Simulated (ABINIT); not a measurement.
The system is MnIr.

```xyz
2
Lattice="2.7259 0.0000 0.0000 0.0000 2.7259 0.0000 0.0000 0.0000 3.6430" Properties=species:S:1:pos:R:3 pbc="T T T"
Ir    0.0000    0.0000    0.0000
Mn    1.3629    1.3629    1.8215
```

Base run:

- Program: ABINIT 10.8.3 (patched build)
- Functional: PBE
- Potentials or basis: JTH PAW PBE v2.0
- Cutoff: 707 eV
- k mesh: 8 × 8 × 6
- Occupations: fermi-dirac, width 0.05 eV
- Spin: no spin polarisation

Its results: band gap on the k mesh none (metal or under the smearing width); pressure -16.9 GPa.

**Question.** The run is repeated on the same cell with these changes: spin from no spin polarisation to collinear spin, ferromagnetic start. What comes out?

**Answer.** Band gap on the k mesh none (metal or under the smearing width); pressure -10.8 GPa; net moment 1.46 μB per cell; site moments Ir -0.17; Mn +1.58 μB.

Caveats: small starting moments can end in a higher magnetic state in this program (some runs); the moment fell far below its start of 5 μB, so a state of higher moment may lie lower in energy (some runs).

Timing: of two timed runs behind this (PBE single point; inputs of 2 atoms), the shorter took 50 s of wall time and the longer 2.5 min, on one thread of Arm Neoverse V1. Launch command: `abinit run.abi > log 2>&1`. The hosts were shared, so the times are rough.
